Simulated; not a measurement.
## Energy landscape near a Be₂B structure

Computed with an electronic-structure code, DFT PBE, scalar-relativistic, plane waves, PAW.

Settings: cutoff 420 eV, Γ-centred mesh 14×14×14 on the computed 3-atom cell, Gaussian smearing of 0.10 eV; no spin polarisation.

Reference cell:

```yaml
crystal:
  lattice:
    - [0.00000, 2.33500, 2.33500]
    - [2.33500, 0.00000, 2.33500]
    - [2.33500, 2.33500, 0.00000]
  atoms:
    - { symbol: Be, position: [0.25000, 0.25000, 0.25000] }
    - { symbol: Be, position: [0.75000, 0.75000, 0.75000] }
    - { symbol: B, position: [0.00000, 0.00000, 0.00000] }
```

Each variant moves atoms of this cell by the vectors given, if any (Å), and then applies a symmetric strain (tensor components, Cartesian axes). The reference cell isn't relaxed at this level. Energies are per atom at zero smearing, counted from the lowest variant. Pressure is positive in compression.

1. strain (xx yy zz yz xz xy, %) 4.55 4.55 4.55 0.00 0.00 0.00
2. strain (xx yy zz yz xz xy, %) -1.30 -1.30 -2.80 0.00 0.00 0.00
3. strain (xx yy zz yz xz xy, %) 1.06 -1.93 1.06 0.00 0.00 0.00; moves: Be1 (0.000, 0.042, 0.000); Be2 (0.000, 0.042, 0.000); B3 (0.000, -0.085, 0.000)

```json
{"variant": "1", "ΔE (meV/atom)": "129.4", "P (GPa)": "-20.66", "largest force (eV/Å)": "0.00", "space group": "Fm-3m"}
{"variant": "2", "ΔE (meV/atom)": "0.0", "P (GPa)": "-1.55", "largest force (eV/Å)": "0.00", "space group": "I4/mmm"}
{"variant": "3", "ΔE (meV/atom)": "41.9", "P (GPa)": "-7.68", "largest force (eV/Å)": "1.15", "space group": "I4mm"}
```

Run times: 3 timed runs behind this (PBE single point; inputs of 3 atoms) needed 1.9 to 7.3 s of wall time each, on one thread (processor not recorded). Launch command: `dft run input.yaml --threads 1 --pin off --max-ram 1331MiB --backend cpu --events-out ev --progress --plain --runs-dir out`. The program was a development build.
